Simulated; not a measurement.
Crystal: LiO.

```
O Li
1.0
     2.53812    0.00000    0.00000
     0.00000    2.53812    0.00000
     0.00000    0.00000    2.53812
O Li
1 1
Direct
  0.00000 0.00000 0.00000
  0.50000 0.50000 0.50000
```

The cell comes from a database or a generator and needn't be the stable form of this composition.

Base run:

```yaml
Program: an electronic-structure code
Functional: PBEsol
Potentials_or_basis: all-electron LAPW, scalar-relativistic
Cutoff: 237 eV (chosen from the basis error)
Basis_error_allowed: 0.001 eV/atom
k_mesh: 10 × 10 × 10
Occupations: gaussian, width 0.1 eV
Spin: no spin polarisation
```

Its results: band gap on the k mesh none (metal or under the smearing width); pressure -8.1 GPa.

Question: The run is repeated on the same cell with these changes: functional from PBEsol to PBE. What comes out?

Answer: Band gap on the k mesh none (metal or under the smearing width); pressure -4.4 GPa.

PBE binds less tightly than PBEsol, so the same cell stands under more pressure.

Caveats: an odd number of electrons without spin polarisation forces a metal; a magnetic or distorted state may lie lower.

Wall time of the runs with 2 atoms in the input: PBE single point, 3.4 s; PBEsol single point, 3.4 s. They ran on one thread of Arm Neoverse V1. Each time covers all that its run computed. The hosts were shared with other jobs. The program was a development build.
